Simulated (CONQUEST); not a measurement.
LiF (Griceite) under changes of volume

One of the cells (8.169 Å³/atom); the others are scaled copies at fixed shape and fractional positions:

```
F Li
1.0
     2.84823    0.00000    0.00000
     0.00000    2.84823    0.00000
     0.00000    0.00000    4.02800
F Li
2 2
Direct
  0.00000 0.00000 0.50000
  0.50000 0.50000 0.00000
  0.00000 0.00000 0.00000
  0.50000 0.50000 0.50000
```

- Program: CONQUEST 1.3
- Functional: PBEsol
- Potentials or basis: PseudoDojo NC PBEsol, DZP, grid of 32 × 32 × 48 points
- k mesh: 9 × 9 × 7
- Occupations: fermi-dirac, width 0.05 eV
- Spin: no spin polarisation

```csv
volume (Å³/atom),energy over the lowest point (meV/atom),pressure (GPa),gap on the mesh (eV)
7.679,?,?,?
7.842,2.61,2.9,9.26
8.006,0.52,1.3,9.07
8.169,0.00,-0.2,8.89
8.333,1.02,-1.7,8.72
8.496,3.44,-2.9,8.55
8.659,6.96,-4.0,8.39
```

Question: What does the run at 7.679 Å³/atom give?

Answer: Energy over the lowest point 6.41 meV/atom; pressure 4.5 GPa; gap on the mesh 9.46 eV.

Worked out: A Birch-Murnaghan fit of order 3 (a polynomial in V^(-2/3)) to the other rows has its minimum at 8.14 Å³/atom with B0 = V·E''(V) = 74 GPa and B' = 4.1. It gives 6.56 meV/atom at 7.679 Å³/atom, against the run's 6.41, and -dE/dV = 4.8 GPa, against 4.5. A straight line through the other rows of the gap, of slope -8.77 eV per unit of ln V, extrapolates to 9.44 eV, against the run's 9.46.

Energies are extrapolated to zero smearing.

Caveats: an odd mesh through Γ misses points on the zone boundary, where band edges often lie; the basis of atomic orbitals isn't converged, which shifts pressures, moduli and gaps; the run breaks the cell's symmetry a little (some runs).

Timing: 7 timed runs behind this (PBEsol equation of state) took 99 s to 2.7 min of wall time each (median 2 min), on one thread of Intel Xeon 6975P-C (Granite Rapids). Launch command: `OMP_NUM_THREADS=1 Conquest`. The hosts were shared with other jobs.
